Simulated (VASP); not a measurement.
# BN: how does this run end? (X-ray absorption by the Bethe-Salpeter equation)

BN, R3m (no. 160), 2 atoms in the cell. PBE, X-ray absorption, Bethe-Salpeter equation; PAW potentials N_GW, B_GW (PBE set).

INCAR.step1:
```
SYSTEM = BN
GGA = PE
PREC = Normal
ENCUT = 450
EDIFF = 1E-8
ISMEAR = 0
SIGMA = 0.01
LASPH = .TRUE.
LCHARG = .FALSE.
LWAVE = .TRUE.
ALGO = Normal
```

INCAR.step2, as INCAR.step1 but for:
```
- ALGO = Normal
+ ALGO = Exact
+ NELM = 1
+ NBANDS = 64
+ LOPTICS = .TRUE.
+ ISTART = 1
```

INCAR.step3:
```
SYSTEM = BN
GGA = PE
PREC = Normal
ENCUT = 450
EDIFF = 1E-8
ISMEAR = 0
SIGMA = 0.01
LASPH = .TRUE.
LCHARG = .FALSE.
LWAVE = .TRUE.
ALGO = EVGW0
NELMGW = 1
NBANDS = 64
ENCUTGW = 150
NOMEGA = 48
PRECFOCK = Fast
ISTART = 1
NBANDSGW = 24
KPAR = 4
```

INCAR.step4:
```
SYSTEM = BN
GGA = PE
PREC = Normal
ENCUT = 450
EDIFF = 1E-8
ISMEAR = 0
SIGMA = 0.01
LASPH = .TRUE.
LCHARG = .FALSE.
LWAVE = .FALSE.
ALGO = BSE
NBANDS = 64
ENCUTGW = 150
NBANDSO = 0
NBANDSV = 12
CLNT = 1
CLN = 1
CLL = 0
CH_AMPLIFICATION = 1000.0
PRECFOCK = Fast
ISTART = 1
ANTIRES = 0
CSHIFT = 0.3
IBSE = 2
```

KPOINTS:
```
Automatic mesh
0
Gamma
  4 4 4
  0 0 0
```

POSCAR:
```
BN
1.0
    1.2511217832      0.7223354983      3.3729344033
   -1.2511217832      0.7223354983      3.3729344033
    0.0000000000     -1.4446709966      3.3729344033
N B
1 1
Direct
    0.6672382000      0.6672382000      0.6672382000
    0.0003288000      0.0003288000      0.0003288000
```

Commands (each step's output is kept before the next begins):
```
cat potpaw_PBE.64/N_GW/POTCAR potpaw_PBE.64/B_GW/POTCAR > POTCAR
cp INCAR.step1 INCAR
mpirun -np 4 vasp_std > vasp.out
cp INCAR.step2 INCAR
mpirun -np 4 vasp_std > vasp.out
cp INCAR.step3 INCAR
mpirun -np 4 vasp_std > vasp.out
cp INCAR.step4 INCAR
mpirun -np 4 vasp_std > vasp.out
```

## Answer

The run ends normally, but its results are wrong: shape of the absorption spectrum off by up to 0.70 of the largest value.

Cause: valence bands only.

Changes that mend it:
```
(step 4)
+ ICORELEVEL = 2
```

The working inputs serve as the yardstick here. Their own meshes and cutoffs needn't be converged.

Cost: 3 timed runs behind this (inputs of 2 atoms) needed 30 s to 59 min of wall time each, on 4 MPI ranks of Intel Xeon Platinum 8488C (Sapphire Rapids). Among them: PBE relaxation, 59 min. The hosts were shared with other jobs, which can slow a run.
